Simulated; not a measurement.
# CaZn2Sb2: response to biaxial strain in the a-b plane

An exercise on one series of results from a longer session: the logs are not shown, and one member is left open.

Program: an electronic-structure code. Level of theory: DFT r2SCAN, scalar-relativistic, plane waves, PAW. These are calculated values, not measurements.

2 further runs of the same task are left out: 2 set aside as unsound or not needed.

## The starting structure

The structure is trigonal, space group P-3m1 (No. 164). The conventional cell has a = 4.441 Å, b = 4.441 Å, c = 7.463 Å, α = 90.00°, β = 90.00°, γ = 120.00°. Ca (site symmetry -3m) is surrounded by 6 Sb at 3.21 Å. Zn (site symmetry 3m) is surrounded by 4 Sb at 2.69 to 2.79 Å. Around Sb (site symmetry 3m) lie 4 Zn at 2.69 to 2.79 Å and 3 Ca at 3.21 Å.

Structure file:

```xyz
5
Lattice="4.4407 0.0000 0.0000 -2.2204 3.8458 0.0000 0.0000 0.0000 7.4629" Properties=species:S:1:pos:R:3 pbc="T T T"
Ca    0.0000    0.0000    0.0000
Zn    0.0000    2.5639    4.7179
Zn    2.2204    1.2819    2.7451
Sb    0.0000    2.5639    1.9322
Sb    2.2204    1.2819    5.5308
```

This cell was relaxed beforehand with the same method: volume 25.49 Å³/atom, gap on the mesh 0.13 eV.

The first run:

The input, input.yaml:

```yaml
crystal:
  lattice:
    - [4.4407199041, 0.0, 0.0]
    - [-2.2203599521, 3.8457762481, 0.0]
    - [0.0, 0.0, 7.4629472167]
  atoms:
    - { symbol: Ca, position: [0.0, 0.0, 0.0] }
    - { symbol: Zn, position: [0.3333333333, 0.6666666667, 0.6321758108] }
    - { symbol: Zn, position: [0.6666666667, 0.3333333333, 0.3678241892] }
    - { symbol: Sb, position: [0.3333333333, 0.6666666667, 0.2589013543] }
    - { symbol: Sb, position: [0.6666666667, 0.3333333333, 0.7410986457] }
basis:
  ecutwfc: 500
kpoints:
  mp_grid: { grid: [12, 12, 6] }
hamiltonian:
  xc: r2scan
scf:
  occupations: { method: gaussian, width: 0.01 }
output:
  forces: true
  stress: true
  eigenvalues: true
```

On the command line:

```sh
$ dft run input.yaml --threads 1 --pin off --max-ram 2560MiB --backend cpu --events-out ev --progress --plain --runs-dir out
```

Steps of the session up to this table: Zero strain; Band edges over the zone; The cell strained by -1.0 %; The gap over the whole zone at -1.0 %; The cell strained by +1.0 %; The gap over the whole zone at +1.0 %; The cell strained by -2.0 %; The gap over the whole zone at -2.0 %; Strain +2.0 %; The cell strained by -3.0 %; Band edges over the zone at -3.0 %; Strain +3.0 %.

One table of the session follows, with a row left open; its other results are not shown here.

It belongs to the step «Energy, stress and gap against strain». Lengths are those of the vectors of the cell that was run; stresses in GPa:

| strain (%) | ΔE (meV/atom) | a (Å) | b (Å) | c (Å) |
| --- | --- | --- | --- | --- |
| -3.0 | 18.5 | 4.307 | 4.307 | 7.600 |
| -2.0 | 8.0 | 4.352 | 4.352 | 7.554 |
| -1.0 | 2.0 | 4.396 | 4.396 | 7.509 |
| +0.0 | 0.0 | 4.441 | 4.441 | 7.463 |
| +1.0 | ? | ? | ? | ? |
| +2.0 | 6.9 | 4.530 | 4.530 | 7.363 |
| +3.0 | 14.9 | 4.574 | 4.574 | 7.313 |

**Question.** Estimate the row for strain (%) = +1.0.

Worked estimate for «ΔE (meV/atom)». A straight line through the neighbours (0.0, 0.0) and (2.0, 6.9) gives 0.0 + (6.9 − 0.0) × (1.0 − 0.0) / (2.0 − 0.0) = 3.5; a parabola fitted to 4 rows on both sides gives 1.8.

**Answer.** ΔE (meV/atom): 1.8; a (Å): 4.485; b (Å): 4.485; c (Å): 7.414. In «ΔE (meV/atom)» the line misses by +1.7 and the parabola by 0.0.

ΔE is over the unstrained cell. Stress in GPa, positive in compression, on the Cartesian axes of the input.

Caveats from the session: Warnings in the runs' records: band edges overlap.

Timing: 12 of the runs behind this (inputs of 5 atoms) needed 49 s to 4.6 min of wall time each (median 2.5 min), on one thread of Intel Xeon at 2.7 GHz. Among them: r2SCAN single point, 49 s; r2SCAN cell relaxation (6 runs), 3.5 to 4.6 min each. The times give a sense of scale, and aren't a controlled comparison. The hosts were shared with other jobs. The program was a development build.
